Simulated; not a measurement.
**A decomposition energy, worked out: Ni2Ge**

Computed with DFT PBE, scalar-relativistic, plane waves, PAW. All cells share a 420 eV cutoff and Γ-centred k meshes spaced at most about 0.3 Å⁻¹ (about 0.25 or finer for metals, 2π included). No spin polarisation.

The zero of energy is the elements' standard structures at the same level; no fitted shifts are applied.

All energies are static (0 K, no zero-point motion). A magnetic state wasn't ruled out in cells without spin, among them Ni2Ge P6_3/mmc.

A trial structure of Ni2Ge (reached from: a cell proposed by chemical analogy; relaxed: space group P6_3/mmc (No. 194), a = 4.028 Å, c = 5.101 Å) has a formation energy of -0.269 eV/atom. At its composition the lowest mixture among the elements and 8 reference phases computed alike (others may be missing) consists of these:

```csv
phase,source,ΔE_f (eV/atom)
Ni3Ge (Pm-3m),Materials Project,-0.285
Ni5Ge3 (C2/c),Materials Project,-0.309
```

Task: Write the balanced decomposition and find its energy per atom, per formula unit and per mole of formula units.

Result: Balancing Ni and Ge gives 4 Ni2Ge → Ni3Ge + Ni5Ge3. The left side holds 12 atoms, and the products take 4/12 (Ni3Ge) and 8/12 (Ni5Ge3) of them. The mixture therefore lies at 4/12 × (-0.285) + 8/12 × (-0.309) = -0.301 eV/atom. The reaction energy is -0.301 − (-0.269) = -0.032 eV/atom. Times 3 atoms that is -0.096 eV per Ni2Ge, and times 96.485 it is -9 kJ per mole of Ni2Ge. Decomposition is downhill, so the trial structure is unstable against this mixture.
